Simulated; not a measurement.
A crystal relaxed with r2SCAN has space group R-3m:H (No. 166) and a = 4.243 Å, c = 26.924 Å.

| atom | site | x | y | z |
| --- | --- | --- | --- | --- |
| Sr | 3a | 0.0000 | 0.0000 | 0.0000 |
| Xx | 6c | 0.3333 | 0.6667 | 0.8761 |
| As | 6c | 0.6667 | 0.3333 | 0.9265 |

With r2SCAN the gap is 0.01 eV and direct, at Γ. (This is within a few times the smearing of 0.02 eV, so the filling near the edges can be smeared.) HSE06 gives a direct gap of 0.02 eV at Γ. (This is within a few times the smearing of 0.02 eV, so the filling near the edges can be smeared.) Meshes: r2SCAN 8×8×8, HSE06 4×4×4.

Q: Which element is Xx?
A. Si
B. Hf
C. Sn
D. C

A: C. Xx is Sn: SrSn2As2 (started from an entry of an open crystallographic database). Sr is surrounded by 6 As at 3.15 Å; Sn is surrounded by 3 As at 2.80 Å; As is surrounded by 3 Sn at 2.80 Å and 3 Sr at 3.15 Å.

(Simulation; spin polarisation is off.)

No spin-orbit coupling is included; it can move band edges with weight on the heavy atoms by tenths of an eV.

Gaps or overlaps of about a tenth of an eV are at the limit of these meshes: between the points read a gap can be smaller or closed.

Cost: 6 timed runs behind this (inputs of 5 atoms) took 8.5 to 64 s of wall time each (median 30 s), on 2 threads of AMD EPYC 7R13 (Zen 3), plus one NVIDIA H100 GPU for one of the runs. The hosts were shared, and the program was a development build.
